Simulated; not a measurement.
## LuTe: levels along high-symmetry lines

```
CELL_PARAMETERS angstrom
0.00000 3.00691 3.00691
3.00691 0.00000 3.00691
3.00691 3.00691 0.00000
ATOMIC_POSITIONS crystal
Lu 0.00000 0.00000 0.00000
Te 0.50000 0.50000 0.50000
```

Atoms are numbered in the order listed.

Structure from Materials Project entry mp-1254 (possibly hypothetical), not relaxed further.

Level of theory: DFT, PBE, all-electron LAPW, Dirac equation with spin-orbit coupling.

Settings: a Γ-centred 12×12×12 k mesh, Fermi–Dirac smearing of 0.08 eV, basis error target 1 meV/atom, no spin polarisation.

Points in fractions of the reciprocal vectors of this cell: Γ (0, 0, 0), X (0.5, 0, 0.5), U (0.625, 0.25, 0.625), K (0.375, 0.375, 0.75), L (0.5, 0.5, 0.5), W (0.5, 0.25, 0.75). The path joins them by straight lines in the order Γ–X–U–K–Γ–L–W–X; legs that retrace an earlier one aren't tabulated. Energies are in eV from the Fermi level.

(1) Metal or insulator at this level of theory?

(2) Tabulate bands 56 to 63, counted from the lowest band of the run, along the path.

## Answers

(1) No gap opens: metallic or semimetallic.

(2) 
| k (1/Å) | point | band 56 | band 57 | band 58 | band 59 | band 60 | band 61 | band 62 | band 63 |
| --- | --- | --- | --- | --- | --- | --- | --- | --- | --- |
| 0.00 | Γ | -1.91 | -1.91 | -1.91 | -0.30 | -0.30 | -0.30 | -0.30 | -0.12 |
| 0.21 |  | -2.73 | -2.28 | -2.28 | -0.50 | -0.50 | 0.26 | 0.26 | 0.43 |
| 0.42 |  | -3.35 | -2.78 | -2.78 | -1.03 | -1.03 | 0.77 | 0.77 | 1.04 |
| 0.63 |  | -3.71 | -3.10 | -3.10 | -1.55 | -1.55 | 1.08 | 1.08 | 1.22 |
| 0.84 |  | -3.88 | -3.24 | -3.24 | -1.90 | -1.90 | 0.59 | 0.59 | 1.36 |
| 1.04 | X | -3.93 | -3.27 | -3.27 | -2.02 | -2.02 | 0.07 | 0.07 | 1.48 |
| 1.12 |  | -4.02 | -3.37 | -3.37 | -1.90 | -1.90 | 0.17 | 0.17 | 1.54 |
| 1.19 |  | -4.27 | -3.56 | -3.56 | -1.64 | -1.64 | 0.44 | 0.44 | 1.71 |
| 1.27 |  | -4.63 | -3.72 | -3.72 | -1.34 | -1.34 | 0.83 | 0.83 | 1.97 |
| 1.34 |  | -5.01 | -3.86 | -3.86 | -1.02 | -1.02 | 1.24 | 1.24 | 2.31 |
| 1.41 | U | -5.31 | -3.99 | -3.99 | -0.66 | -0.66 | 1.57 | 1.57 | 2.32 |
| 1.54 |  | -5.23 | -4.17 | -4.17 | -0.28 | -0.28 | 1.52 | 1.52 | 2.01 |
| 1.67 |  | -5.05 | -4.42 | -4.42 | 0.31 | 0.31 | 1.12 | 1.12 | 1.73 |
| 1.80 |  | -5.05 | -4.42 | -4.42 | 0.31 | 0.31 | 1.12 | 1.12 | 1.73 |
| 1.93 |  | -5.23 | -4.17 | -4.17 | -0.28 | -0.28 | 1.52 | 1.52 | 2.01 |
| 2.05 | K | -5.31 | -3.99 | -3.99 | -0.66 | -0.66 | 1.57 | 1.57 | 2.32 |
| 2.28 |  | -4.97 | -4.21 | -4.21 | 0.63 | 0.63 | 1.59 | 1.59 | 1.85 |
| 2.50 |  | -4.40 | -4.04 | -4.04 | 0.87 | 0.87 | 1.29 | 1.29 | 1.40 |
| 2.72 |  | -3.74 | -3.36 | -3.36 | 0.27 | 0.27 | 0.64 | 0.64 | 0.96 |
| 2.94 |  | -2.84 | -2.47 | -2.47 | -0.12 | -0.12 | 0.03 | 0.03 | 0.23 |
| 3.16 | Γ | -1.91 | -1.91 | -1.91 | -0.30 | -0.30 | -0.30 | -0.30 | -0.12 |
| 3.34 |  | -2.62 | -2.35 | -2.35 | -0.15 | -0.15 | -0.08 | -0.08 | 0.05 |
| 3.52 |  | -3.44 | -3.05 | -3.05 | 0.01 | 0.01 | 0.36 | 0.36 | 0.39 |
| 3.71 |  | -4.03 | -3.64 | -3.64 | 0.28 | 0.28 | 0.96 | 0.96 | 0.97 |
| 3.89 |  | -4.40 | -4.02 | -4.02 | 0.78 | 0.78 | 1.65 | 1.65 | 1.65 |
| 4.07 | L | -4.53 | -4.15 | -4.15 | 1.39 | 1.39 | 1.79 | 1.79 | 2.03 |
| 4.21 |  | -4.56 | -4.18 | -4.18 | 1.28 | 1.28 | 1.60 | 1.60 | 2.08 |
| 4.36 |  | -4.70 | -4.22 | -4.22 | 1.05 | 1.05 | 1.15 | 1.15 | 2.18 |
| 4.51 |  | -4.90 | -4.31 | -4.31 | 0.61 | 0.61 | 1.01 | 1.01 | 2.13 |
| 4.66 |  | -5.04 | -4.55 | -4.55 | 0.51 | 0.51 | 0.94 | 0.94 | 1.53 |
| 4.81 | W | -5.05 | -4.84 | -4.84 | 0.69 | 0.69 | 0.96 | 0.96 | 0.99 |
| 4.91 |  | -4.99 | -4.67 | -4.67 | 0.15 | 0.15 | 0.81 | 0.81 | 1.62 |
| 5.01 |  | -4.75 | -4.33 | -4.33 | -0.57 | -0.57 | 0.72 | 0.72 | 2.19 |
| 5.12 |  | -4.41 | -3.91 | -3.91 | -1.24 | -1.24 | 0.54 | 0.54 | 2.02 |
| 5.22 |  | -4.08 | -3.48 | -3.48 | -1.78 | -1.78 | 0.24 | 0.24 | 1.60 |
| 5.33 | X | -3.93 | -3.27 | -3.27 | -2.02 | -2.02 | 0.07 | 0.07 | 1.48 |

Time and hardware: the run behind this (2 atoms in its input) took 4.4 min on one thread of Arm Neoverse V2, with a peak memory of 0.81 GiB. Launch command: `dft run input.yaml --threads 1 --pin off --max-ram 2048MiB --backend cpu --events-out ev --progress --plain --runs-dir out`. The host was shared, and the program was a development build.
